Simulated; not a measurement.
Crystal: AlAs.

```xyz
2
Lattice="0.0000 2.8304 2.8304 2.8304 0.0000 2.8304 2.8304 2.8304 0.0000" Properties=species:S:1:pos:R:3 pbc="T T T"
As    4.2456    4.2456    4.2456
Al    0.0000    0.0000    0.0000
```

Base run:

```yaml
Program: an electronic-structure code
Functional: PBE
Potentials_or_basis: all-electron LAPW, scalar-relativistic
Cutoff: 257 eV (chosen from the basis error)
Basis_error_allowed: 0.001 eV/atom
k_mesh: 8 × 8 × 8
Occupations: gaussian, width 0.026 eV
Spin: no spin polarisation
```

Its results: band gap on the k mesh 1.44 eV, indirect (least direct gap 2.05 eV); pressure 2.6 GPa.

**Question.** After a change of settings the same cell gave: band gap on the k mesh 1.33 eV, indirect (least direct gap 1.96 eV); pressure 0.5 GPa. Which change was it?
A. functional from PBE to PBEsol; occupations from gaussian, width 0.026 eV to gaussian, width 0.1 eV
B. occupations from gaussian, width 0.026 eV to gaussian, width 0.012 eV
C. functional from PBE to BLYP; occupations from gaussian, width 0.026 eV to fermi-dirac, width 0.05 eV

**Answer.** A.

Wall-clock times with 2 atoms in the input: PBE single point (3 runs), 13 to 20 s each; PBEsol single point, 19 s; BLYP band structure, 19 s. They ran on one thread of Intel Xeon at 2.5 GHz (Skylake/Cascade Lake). The times give a sense of scale, and aren't a controlled comparison. The hosts were shared with other jobs. The program was a development build.
